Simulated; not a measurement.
Single points with PBEsol, PAW, spin-restricted, at the geometries given.

Task: Rank them by formation energy per atom at these unrelaxed geometries, against the elements' usual phases, most negative first.
A.
BeBr2 (420 eV, 5×5×5 mesh on the cell that ran, as a rule the primitive one, fermi-dirac 0.1 eV)
```cif
data_structure
_symmetry_space_group_name_H-M 'Ibam'
_symmetry_Int_Tables_number 72
_cell_length_a 5.6109
_cell_length_b 10.4832
_cell_length_c 5.5847
_cell_angle_alpha 90.000
_cell_angle_beta 90.000
_cell_angle_gamma 90.000
_cell_volume 328.49
loop_
_atom_site_label
_atom_site_type_symbol
_atom_site_symmetry_multiplicity
_atom_site_Wyckoff_symbol
_atom_site_fract_x
_atom_site_fract_y
_atom_site_fract_z
_atom_site_occupancy
Br1 Br 8 j 0.21420 0.11501 0.50000 1
Be1 Be 4 a 0.00000 0.00000 0.75000 1
```
B.
K2MgH4 (420 eV, 7×7×7 mesh on the cell that ran, as a rule the primitive one, cold 0.2734 eV)
```
Mg K H
1.0
     0.00000    4.02654    0.00000
     4.02654    0.00000    0.00000
     2.01327    2.01327   -6.77994
Mg K H
1 2 4
Direct
  0.00000 0.00000 0.00000
  0.35130 0.35130 0.29740
  0.64870 0.64870 0.70260
  0.14720 0.14720 0.70560
  0.85280 0.85280 0.29440
  0.50000 0.00000 0.00000
  0.00000 0.50000 0.00000
```
C.
YSe (420 eV, 7×7×7 mesh on the cell that ran, as a rule the primitive one, cold 0.087 eV)
```
Y Se
1.0
     0.00000    3.07024    3.07024
     3.07024    0.00000    3.07024
     3.07024    3.07024    0.00000
Y Se
1 1
Cartesian
  3.0702 3.0702 3.0702
  0.0000 0.0000 0.0000
```

Result: C (-1.59 eV), A (-1.01 eV), B (-0.29 eV).

Origins: K2MgH4, a database entry at a rescaled volume; BeBr2, a database entry at a rescaled volume; YSe, a known structure type with other elements, at an estimated volume. Caveats for one or more cells: wide smearing; many states at the Fermi level without spin polarisation, so a magnetic state may lie lower.

Run times: 3 timed runs behind this (inputs of 2 to 7 atoms) took 11 to 54 s of wall time each, on one thread (processor not recorded). The program was a development build.
